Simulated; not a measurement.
Structure from Materials Project entry mp-156 (possibly hypothetical), not relaxed further.

An input for La and the output that it gave: DFT, r2SCAN, all-electron LAPW, scalar-relativistic.

```yaml
crystal:
  lattice:
    - [0.0, 2.6613330491, 2.6613330491]
    - [2.6613330491, 0.0, 2.6613330491]
    - [2.6613330491, 2.6613330491, 0.0]
  atoms:
    - { symbol: La, position: [0.0, 0.0, 0.0] }
kpoints:
  mp_grid: { grid: [13, 13, 13] }
  band_path:
    path:
      - [0.0, 0.0, 0.0]
      - [0.5, 0.0, 0.5]
      - [0.625, 0.25, 0.625]
      - [0.375, 0.375, 0.75]
      - [0.0, 0.0, 0.0]
      - [0.5, 0.5, 0.5]
      - [0.5, 0.25, 0.75]
      - [0.5, 0.0, 0.5]
    npoints: 8
scf:
  occupations: { method: fermi_dirac, width: 0.08 }
hamiltonian:
  xc: r2scan
  pseudopotentials: { kind: all_electron, lapw: { basis_error: 0.00025 } }
output:
  forces: true
  stress: true
  eigenvalues: true
  populations: true
  dos: { projected: true, de: 0.2, e_range: [-14, 8] }
```

Output:

```
La: projections on atomic orbitals take those of the free atom 1s2 2s2 2p6 3s2 3p6 3d10 4s2 4p6 4d10 4f0 5s2 5p6 5d1 6s2, of charge +0.00 (hamiltonian.pseudopotentials.projection_atoms)
LAPW: plane waves up to 6.008 Å⁻¹, error target 2.5e-4 eV per atom; small_component_spin mean_spin; La in spheres of 1.882 Å, 27 of its electrons in bands, Dirac shells []
Engine: dft
Pseudopotentials: kind: all_electron
Pseudopotential: La, LAPW, valence charge 27, Koelling and Harmon's equation, gaussian nucleus
Functional definition: r2SCAN
  parameter k0 = 0.174
  parameter k1 = 0.065
  parameter a1 = 4.9479
  exchange = r2scan_x(k0 = k0, k1 = k1, a1 = a1)
  correlation = r2scan_c
Crystal: 1 atoms, lattice volume = 37.699 Å³
Basis set: ecut = 137.53593159450082 eV, 137 PW (Γ), exchange–correlation at level 3
Bands: 18, of which v1, the nominal top of the filled ones, is band 14 counted from 1 (13 counted from 0)
Symmetry: 48 space group operations
Space group: Fm-3m (ITA 225), of the structure as read, at distance tolerance 3.4e-5 Å
k-points: 84 of 2197
Non-local potential: La, projectors of the file, none
Initial density: superposition of atomic densities (chi_scale 0.1, normalization cell)
Initial wavefunctions: plane waves of lowest kinetic energy (no species holds an atomic orbital)
Functional: x = r2scan, c = r2scan; τ floored in thin density (d = 2e-4 eV/Å³)
iter 1 solved again at ethr=2.00e-5 eV; its pass at ethr=1.00e-1 eV (dr2=5.41e-3 eV) is discarded
SCF iter   1: F=—  HF=-231136.947685 eV  |F-HF|=—  |Δ(HF+E_count)|=         —  Δρ=3.80e-3  dr2=5.51e-3  dr2_τ=1.22e-2  ethr=2.00e-5  ⟨swp⟩=4.4  Hψ=10496  notcnv=0
preconditioner: auto → Kerker (q_TF=auto, 2.581 Å⁻¹)  [metal: Δε(μ)=0.024 eV  Ē_g=13.521 eV  σ=0.080 eV  W_gap=0.07  n_scr=14 (ndim 8)  ℏωp=18.1 eV  f_vac=0.000  D(μ)=1.82/eV (n_scr^D=14)]
SCF iter   2: F=—  HF=-231136.979952 eV  |F-HF|=—  |Δ(HF+E_count)|=   3.23e-2  Δρ=2.51e-3  dr2=2.37e-3  dr2_τ=8.75e-3  ethr=2.00e-5  ⟨swp⟩=3.0  Hψ=5425  notcnv=0
SCF iter   3: F=—  HF=-231137.000653 eV  |F-HF|=—  |Δ(HF+E_count)|=         —  Δρ=1.80e-3  dr2=1.32e-3  dr2_τ=3.13e-4  ethr=8.78e-6  ⟨swp⟩=3.0  Hψ=5040  notcnv=0
the basis was enlarged: its passes take 7.0 MiB over the memory plan, 1 of 1 planned eigensolver slots
SCF iter   4: F=—  HF=-231137.007246 eV  |F-HF|=—  |Δ(HF+E_count)|=   6.59e-3  Δρ=6.67e-4  dr2=2.39e-4  dr2_τ=9.49e-5  ethr=4.89e-6  ⟨swp⟩=3.0  Hψ=5083  notcnv=0
iter 5 solved again at ethr=8.56e-8 eV; its pass at ethr=8.84e-7 eV (dr2=2.31e-5 eV) is discarded
SCF iter   5: F=—  HF=-231137.007360 eV  |F-HF|=—  |Δ(HF+E_count)|=   1.14e-4  Δρ=1.76e-4  dr2=2.31e-5  dr2_τ=2.73e-5  ethr=8.56e-8  ⟨swp⟩=2.0  Hψ=8061  notcnv=0
SCF iter   6: F=—  HF=-231137.007373 eV  |F-HF|=—  |Δ(HF+E_count)|=   1.33e-5  Δρ=7.13e-5  dr2=2.94e-6  dr2_τ=1.62e-6  ethr=8.55e-8  ⟨swp⟩=2.1  Hψ=4883  notcnv=0
SCF iter   7: F=—  HF=-231137.007374 eV  |F-HF|=—  |Δ(HF+E_count)|=   1.18e-6  Δρ=1.42e-5  dr2=8.56e-8  dr2_τ=4.18e-7  ethr=1.09e-8  ⟨swp⟩=2.5  Hψ=4914  notcnv=0
SCF iter   8: F=-231137.007374 eV  HF=-231137.007374 eV  |F-HF|=2.21e-9  |Δ(HF+E_count)|=   6.03e-8  Δρ=2.34e-6  dr2=2.14e-9  dr2_τ=5.68e-9  ethr=3.17e-10  ⟨swp⟩=3.0  Hψ=5038  notcnv=0
SCF 1 converged in 8 iterations: F = -231137.007374 eV  dr2 = 2.14e-9
NSCF: frozen V_eff on 57 k-points
SCF converged after 8 iterations
Free energy (F): -231137.007374 eV
Harris-Foulkes:  -231137.007374 eV  (|F-HF|=2.21e-9)
Internal energy: -231136.969233 eV  (E = F + TS)
E sigma→0 (E₀):  -231136.988304 eV
Entropy (-TS):   -0.038142 eV (-38.142 meV/atom)
Fermi energy:    13.898201 eV
--- Per-component energies (eV) ---
  E_band       = -1974.790569
  E_kinetic    = 246837.351465
  E_xc         = -5579.153522
  E_electrostatic = -472395.167176  (all electrons and nuclei)
  E_smearing   = -0.038142  (= −TS)
  E_closure    = 0.000000  (closes the sum)
  Σ components = -231137.007374   (vs F -231137.007374, Δ=0.00e0)
  Basis errors (estimates in eV, not in F): energy 1.4e-4 per atom: plane waves 1.3e-4 (6.6e-5 summed), levels above the bands 7.0e-14, relativity 2.0e-7, radial functions 1.5e-5, core shells 1.2e-7; eigenvalues (radial functions only) 1.6e-7; not estimated: angular momenta, meshes, grids; target (lapw.basis_error) 2.5e-4; muffin-tin radii La 1.882 Å
--- Forces (eV/Å), atoms counted from 1 ---
  atom   1  La    -0.00000000    -0.00000000    -0.00000000
  max |Σ_I F_I| component: 7.40e-32 eV/Å
--- Stress (GPa, compression-positive) ---
       -0.397311       0.000000       0.000000
        0.000000      -0.397311      -0.000000
        0.000000      -0.000000      -0.397311
  P = ⅓ Tr σ = -0.3973 GPa (-3.973 kbar)
--- Band table (eV; the first three rows and the last of 84) ---
  k-point 0: bands = ["-183.6479", "-183.6479", "-183.6479", "-85.2294", "-85.2294", "-85.2264", "-85.2264", "-85.2264", "-20.1173", "-2.6767", "-2.6767", "-2.6767", "10.5840", "15.4397", "15.5442", "15.5442", "15.5442", "16.0197"]
  k-point 1: bands = ["-183.6479", "-183.6479", "-183.6479", "-85.2294", "-85.2294", "-85.2264", "-85.2264", "-85.2264", "-20.1060", "-2.7670", "-2.6869", "-2.6869", "10.7673", "15.0127", "15.5769", "15.5769", "15.8670", "16.0177"]
  k-point 2: bands = ["-183.6479", "-183.6479", "-183.6479", "-85.2294", "-85.2294", "-85.2264", "-85.2264", "-85.2264", "-20.0744", "-3.0092", "-2.7150", "-2.7150", "11.2539", "14.5928", "15.6309", "15.6309", "15.8778", "16.0162"]
  k-point 83: bands = ["-183.6479", "-183.6479", "-183.6479", "-85.2294", "-85.2294", "-85.2264", "-85.2264", "-85.2264", "-19.8485", "-3.6494", "-3.5321", "-3.1779", "13.0265", "14.1134", "14.5351", "15.5741", "16.1646", "16.1679"]
--- Löwdin populations: 1 site ---
  site symbol       q [e]
     0     La     56.9817
  spilling = 0.000321 (of n_electrons = 57.000000)
```

The run behind this took 13 s on one thread (processor not recorded). The program was a development build.
